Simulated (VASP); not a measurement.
Crystal: Al2O3.

```
Al O
1.0
     2.39880    1.38495    4.46271
    -2.39880    1.38495    4.46271
     0.00000   -2.76990    4.46271
Al O
4 6
Direct
  0.69320 0.69320 0.69320
  0.30680 0.30680 0.30680
  0.50000 0.50000 0.50000
  0.00000 0.00000 0.00000
  0.10797 0.39604 0.72036
  0.27964 0.89203 0.60396
  0.60396 0.27964 0.89203
  0.39604 0.72036 0.10797
  0.72036 0.10797 0.39604
  0.89203 0.60396 0.27964
```

Measurements of this composition are mostly on another form, of space group No. 167.

| Property | Result |
| --- | --- |
| Program | VASP 6.6.1 |
| Task | relaxation of cell and atoms |
| Functional | rev-vdW-DF2 |
| Potentials or basis | VASP PAW PBE potentials, release 64 (Al, O) |
| Cutoff | 600 eV |
| k mesh | 7 × 7 × 7 |
| Occupations | fermi-dirac, width 0.05 eV |
| Spin | no spin polarisation |

At the start: pressure 4.9 GPa; volume 8.90 Å³/atom.

Problem. How do energy, volume and symmetry change on relaxing?

Solution. Over 8 steps the energy falls by 3.1 meV/atom and the volume is 9.07 Å³/atom (+2.0 %); space group R-3 (No. 148, to 0.05 Å).

Step by step:
```
step  energy change (eV)  largest force (eV/Å)  pressure (GPa)  volume (Å³)
   1              0.0000                0.2063            4.93        88.96
   2              0.0011                0.2780           -4.62        92.52
   3             -0.0299                0.1145            0.03        90.70
   4             -0.0309                0.0484           -0.10        90.77
   5             -0.0309                0.0353           -0.09        90.79
   6             -0.0312                0.0141           -0.02        90.75
   7             -0.0312                0.0149            0.03        90.72
   8             -0.0313                0.0059           -0.04        90.73
```

Final structure:
```xyz
10
Lattice="2.4167 1.3953 4.4844 -2.4167 1.3953 4.4844 0.0000 -2.7905 4.4844" Properties=species:S:1:pos:R:3 pbc="T T T"
Al    0.0000    0.0000    9.3401
Al    0.0000    0.0000    4.1131
Al    0.0000    0.0000    6.7266
Al    0.0000    0.0000    0.0000
O    -0.6948   -1.3085    5.4943
O    -1.4806   -0.0526    7.9590
O     0.7858   -1.2559    7.9590
O    -0.7858    1.2559    5.4943
O     1.4806    0.0526    5.4943
O     0.6948    1.3085    7.9590
```

Caveat: the PAW data sets were made with another functional, which shifts forces and pressure a little.

Timing: the rev-vdW-DF2 cell relaxation behind this (10 atoms in its input) took 21 min on one MPI rank of Intel Xeon 6975P-C (Granite Rapids). The command was `mpirun -np 1 vasp_std > vasp.out`. The host was shared with other jobs, which can slow a run.
